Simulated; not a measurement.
**Nuclear-site quantities of InTe as the cell is scaled**

```
In Te
1.0
     3.88236    0.00000    0.00000
     0.00000    3.88236    0.00000
     0.00000    0.00000    3.88236
In Te
1 1
Cartesian
  0.0000 0.0000 0.0000
  1.9412 1.9412 1.9412
```

Atom numbers follow the list: In1, Te2.

Structure from Materials Project entry mp-2819 (possibly hypothetical), not relaxed further.

No spin–orbit coupling, which matters for the heavy atoms here.

Method: DFT, PBEsol, all-electron PAW with datasets made for the crystal, scalar-relativistic.

Sampling and basis: a Γ-centred 11×11×11 k mesh, Fermi–Dirac smearing of 0.05 eV, cutoff 240 eV (chosen by the program for this cell), no spin polarisation.

The contact density is the mean electron density over the nuclear volume; its changes set Mössbauer isomer shifts. Changes below are taken from the unscaled cell, where it is 1.13137e+06 e/Å³ at In1, 1.46651e+06 e/Å³ at Te2.

```json
{"V/V(cell)": "0.9500", "P (GPa)": "-0.9", "Δρ(0) In1 (e/Å³)": "?", "Δρ(0) Te2 (e/Å³)": "?"}
{"V/V(cell)": "1.0000", "P (GPa)": "-2.7", "Δρ(0) In1 (e/Å³)": "0.00", "Δρ(0) Te2 (e/Å³)": "0.00"}
{"V/V(cell)": "1.0500", "P (GPa)": "-4.1", "Δρ(0) In1 (e/Å³)": "?", "Δρ(0) Te2 (e/Å³)": "0.12"}
```

(1) Fill in "Δρ(0) In1 (e/Å³)" for the row "0.9500".

(2) Give the missing entry: row "1.0500", column "Δρ(0) In1 (e/Å³)".

(3) Fill in "Δρ(0) Te2 (e/Å³)" for the row "0.9500".

The datasets are made afresh for each cell, so very small changes are uncertain. Scalar relativity leaves out the p1/2 density at heavy nuclei.

## Answers

(1) -4.29.

(2) 3.39.

(3) -0.12.

Cost: 3 timed runs behind this (inputs of 2 atoms) needed 5.5 to 9.6 s of wall time each, on one thread of Arm Neoverse V2. Launch command: `dft run input.yaml --threads 1 --pin off --max-ram 2048MiB --backend cpu --events-out ev --progress --plain --runs-dir out`. The hosts were shared, and the program was a development build.
